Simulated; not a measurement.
SrCl2: equation of state with LDA

Crystal: SrCl2.

```xyz
3
Lattice="0.0000 3.4884 3.4884 3.4884 0.0000 3.4884 3.4884 3.4884 0.0000" Properties=species:S:1:pos:R:3 pbc="T T T"
Sr    0.0000    0.0000    0.0000
Cl    5.2325    5.2325    5.2325
Cl    1.7442    1.7442    1.7442
```

```yaml
Program: an electronic-structure code
Task: equation of state
Functional: LDA
Potentials_or_basis: built-in PAW
Cutoff: 420 eV
Density_cutoff: 1680 eV
k_mesh: 7 × 7 × 7
Occupations: fermi-dirac, width 0.05 eV
Spin: no spin polarisation
```

```json
{
 "Equilibrium volume": "26.21 Å³/atom (rough: see the caveat)",
 "Bulk modulus": "44 GPa (rough)"
}
```

Energy against volume, from the lowest point:
```csv
volume (Å³/atom),energy (meV/atom)
26.601,0.00
27.167,3.75
27.733,10.25
28.299,19.18
28.865,30.27
29.431,43.28
29.997,57.98
```

All runs of the series together: 7.3 s on 2 threads of Arm Neoverse V2, with other jobs on the host.

Caveat: the minimum lies near or beyond the end of the volumes run.
